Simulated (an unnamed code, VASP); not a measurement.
# MgSi2: VASP beside the unnamed code

File INCAR:

```
PREC = Accurate
ENCUT = 520
EDIFF = 1E-7
ISMEAR = -1
SIGMA = 0.05
LREAL = False
LASPH = True
NELM = 60
ALGO = Normal
ISIF = 2
LWAVE = False
LCHARG = False
GGA = PE
NBANDS = 12
```

The input KPOINTS:

```
regular mesh
0
Gamma
  8 8 6
```

Contents of POSCAR:

```
MgSi2
1.0
    3.6912003747      0.0000000000      0.0000000000
   -1.8456001874      3.1966732949      0.0000000000
    0.0000000000      0.0000000000      4.8116478795
Si Mg
2 1
Direct
    0.3333333333      0.6666666667      0.3964590000
    0.6666666667      0.3333333333      0.6035410000
    0.0000000000      0.0000000000      0.0000000000
```

input.yaml

```yaml
crystal:
  lattice:
    - [3.6912003747, 0.0, 0.0]
    - [-1.8456001874, 3.1966732949, 0.0]
    - [0.0, 0.0, 4.8116478795]
  atoms:
    - { symbol: Si, position: [0.3333333333, 0.6666666667, 0.396459] }
    - { symbol: Si, position: [0.6666666667, 0.3333333333, 0.603541] }
    - { symbol: Mg, position: [0.0, 0.0, 0.0] }
hamiltonian:
  xc: pbe
  pseudopotentials: { kind: paw }
kpoints:
  mp_grid: { grid: [8, 8, 6] }
scf:
  occupations: { method: fermi_dirac, width: 0.05 }
output:
  forces: true
  stress: true
  eigenvalues: true
  write_density: true
  write_potential: true
  elf: true
  volumetric_format: npy
```

Change from the starting cell: volume scaled by 0.98.

Alike in both runs: task single point; functional PBE; k mesh 8 × 8 × 6; occupations fermi-dirac, width 0.05 eV; no spin polarisation.

|  | VASP | unnamed code |
| --- | --- | --- |
| version | VASP 6.6.1 | unnamed code |
| potentials or method | VASP PAW PBE potentials, release 64 (Si, Mg) | unnamed-code PAW |
| plane-wave cutoff (eV) | 520 | 420 |
| valence electrons in the cell | 10 | 18 |

VASP gave:

* gap on the k mesh at the Fermi level (eV): none
* pressure (GPa): 1.6
* largest component of the traceless stress (GPa): 1.97
* rms of the force components (eV/Å): 0.009

**Question.** Estimate the unnamed code's values.

**Answer.** gap on the k mesh at the Fermi level (eV): none; pressure (GPa): 1.7; largest component of the traceless stress (GPa): 1.94; rms of the force components (eV/Å): 0.007.

Atom by atom the forces differ by 0.002 eV/Å (rms over components). A gap of «none» marks a metal or a gap that the smearing closes. The functional is the same, so the differences come from potentials, cutoffs and numerics. The two sets of potentials don't hold the same shells in valence.

Run times:

- unnamed code: 2.2 s of wall time on 2 threads of an AMD EPYC 7B13 (Zen 3), started by `dft run input.yaml --threads 2 --pin off --max-ram 5120MiB --backend cpu --events-out ev --progress --plain --runs-dir out`.

Each run was timed once on a host shared with other jobs, which can slow it. A time includes anything else that the run computed. The unnamed code was a development build.
